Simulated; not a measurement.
MgCl2 (started from an entry of an open crystallographic database), relaxed with r2SCAN+rVV10, was run in a PAW code under altered settings. All numbers are computed, without spin polarisation but where a row says otherwise.

```xyz
3
Lattice="1.8124 1.0464 5.8456 -1.8124 1.0464 5.8456 0.0000 -2.0928 5.8456" Properties=species:S:1:pos:R:3 pbc="T T T"
Mg    0.0000    0.0000    0.0000
Cl    0.0000    0.0000    4.4781
Cl    0.0000    0.0000   13.0587
```

The base run's other keys:
```yaml
kpoints:
  mp_grid: { grid: [4, 4, 4] }
hamiltonian:
  xc: hse06
scf:
  occupations: { method: fixed }
  n_extra_bands: 4
```

It takes 13 iterations with 1285 plane waves at 420 eV and 13 k points, and leaves a mean stress of +0.86 GPa. The gap over this mesh is 6.970 eV. It ran on 4 threads of Arm Neoverse V1, with other jobs on the host.

Outcomes, with energy and stress as changes against the base:
```csv
setting,outcome,ΔF (meV/atom),Δ mean stress (GPa),gap on the mesh (eV),iterations,wall time
scf.exx.ecutfock_ratio: 1,converged,+11.4,0.0,6.970,13,6.4 s
"PBE hybrid, exx coeff 0.35, omega 0.3 1/Å",converged,–,-0.4,7.197,15,8.2 s
"PBE hybrid, exx coeff 0.05, omega 0.1 1/Å",converged,–,+0.9,5.915,10,6.8 s
"PBE hybrid, exx coeff 0.1, unscreened",converged,–,+0.7,6.417,11,6.8 s
scf.occupations: methfessel_paxton 0.2,converged,0.0,0.0,6.970,13,7.2 s
scf.occupations: gaussian 0.001,converged,0.0,0.0,6.970,13,7.4 s
```
A dash marks a value that wasn't obtained or can't be compared. Stress is positive in compression. The base took 7.3 s.

- scf.exx.ecutfock_ratio: 1. The free energy moves by +11.4 meV an atom, the mean stress by 0.0 GPa and the gap on the mesh by 0.000 eV (to 6.970). 
- PBE hybrid, exx coeff 0.35, omega 0.3 1/Å. That is 35 % exact exchange, screened with ω = 0.3 1/Å, against HSE06's 25 % screened at 0.208 1/Å. The mean stress moves by -0.4 GPa and the gap on the mesh by +0.228 eV (to 7.197). Totals of different functionals aren't comparable.
- PBE hybrid, exx coeff 0.05, omega 0.1 1/Å. That is 5 % exact exchange, screened with ω = 0.1 1/Å, against HSE06's 25 % screened at 0.208 1/Å. The mean stress moves by +0.9 GPa and the gap on the mesh by -1.055 eV (to 5.915). Totals of different functionals aren't comparable. The program warns that on this mesh the truncation of the exchange isn't bounded, so part of the change can be an error of the mesh.
- PBE hybrid, exx coeff 0.1, unscreened. That is 10 % exact exchange, at all ranges, against HSE06's 25 % screened at 0.208 1/Å. The mean stress moves by +0.7 GPa and the gap on the mesh by -0.553 eV (to 6.417). Totals of different functionals aren't comparable.

Within 1 meV an atom, 0.1 GPa and 0.005 eV of the base stay: scf.occupations: methfessel_paxton 0.2; scf.occupations: gaussian 0.001.

The stress of a hybrid is loosely converged in these runs.

The meshes of the hybrids are coarse, so their gaps aren't converged to the digits shown.
